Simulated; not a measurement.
Ga2O3:

```
Ga O
1.0
     2.31792    1.25813    4.47427
    -2.55099    1.42870    4.54915
     0.03118   -3.00436    4.61371
Ga O
4 6
Direct
  0.35532 0.35765 0.35486
  0.14258 0.14427 0.14809
  0.64685 0.64193 0.64522
  0.85929 0.85231 0.85450
  0.55159 0.94818 0.25058
  0.24989 0.55250 0.94857
  0.94469 0.25449 0.54970
  0.44761 0.05485 0.74695
  0.74922 0.44350 0.05594
  0.05295 0.75033 0.44558
```

- Program: an electronic-structure code
- Task: relaxation of cell and atoms
- Functional: PBE
- Potentials or basis: built-in PAW
- Cutoff: 420 eV (not typed: the program's choice for these potentials)
- k mesh: 7 × 7 × 6
- Occupations: fermi-dirac, width 0.05 eV
- Spin: no spin polarisation

At the start: volume 9.60 Å³/atom.

Task: Where does the relaxation end?

Result: It ends after 11 steps and the volume is 10.06 Å³/atom (+4.8 %); space group R-3c (No. 167, to 0.05 Å).

The path:
| step | energy change (eV) | largest force (eV/Å) | volume (Å³) |
| --- | --- | --- | --- |
| 1 | 0.0000 | 0.9756 | 96.04 |
| 2 | -0.4233 | 0.5848 | 98.70 |
| 3 | -0.5149 | 0.0190 | 100.49 |
| 4 | -0.5166 | 0.0024 | 100.28 |
| 5 | -0.5167 | 0.0011 | 100.27 |
| 6 | -0.5655 | 0.0081 | 100.27 |
| 7 | -0.5665 | 0.0031 | 100.58 |
| 8 | -0.5664 | 0.0005 | 100.60 |
| 9 | -0.5683 | 0.0005 | 100.60 |
| 10 | -0.5682 | 0.0002 | 100.60 |
| 11 | -0.5683 | 0.0001 | 100.60 |

Final structure:
```yaml
crystal:
  lattice:
    - [2.52879, 1.45989, 4.54112]
    - [-2.52894, 1.45994, 4.54111]
    - [-0.00003, -2.92020, 4.54114]
  atoms:
    - { symbol: Ga, position: [0.35584, 0.35584, 0.35585] }
    - { symbol: Ga, position: [0.14416, 0.14416, 0.14416] }
    - { symbol: Ga, position: [0.64416, 0.64416, 0.64415] }
    - { symbol: Ga, position: [0.85584, 0.85584, 0.85585] }
    - { symbol: O, position: [0.55313, 0.94687, 0.25000] }
    - { symbol: O, position: [0.25000, 0.55313, 0.94687] }
    - { symbol: O, position: [0.94687, 0.25000, 0.55313] }
    - { symbol: O, position: [0.44687, 0.05313, 0.75000] }
    - { symbol: O, position: [0.75000, 0.44687, 0.05313] }
    - { symbol: O, position: [0.05313, 0.75000, 0.44687] }
```

Caveat: the plane-wave basis is chosen anew once the cell has moved, so the energies of steps on either side of that aren't comparable; the pressure holds a Pulay correction of +0.8 GPa for the finite cutoff.

Timing: the PBE cell relaxation behind this (10 atoms in its input) took 4 min of wall time on 4 threads of Arm Neoverse V2, with a peak memory of 0.86 GiB. Launch command: `dft run input.yaml --threads 4 --pin off --max-ram 11264MiB --backend cpu --events-out ev --progress --plain --runs-dir out`. The host was shared, and the program was a development build.
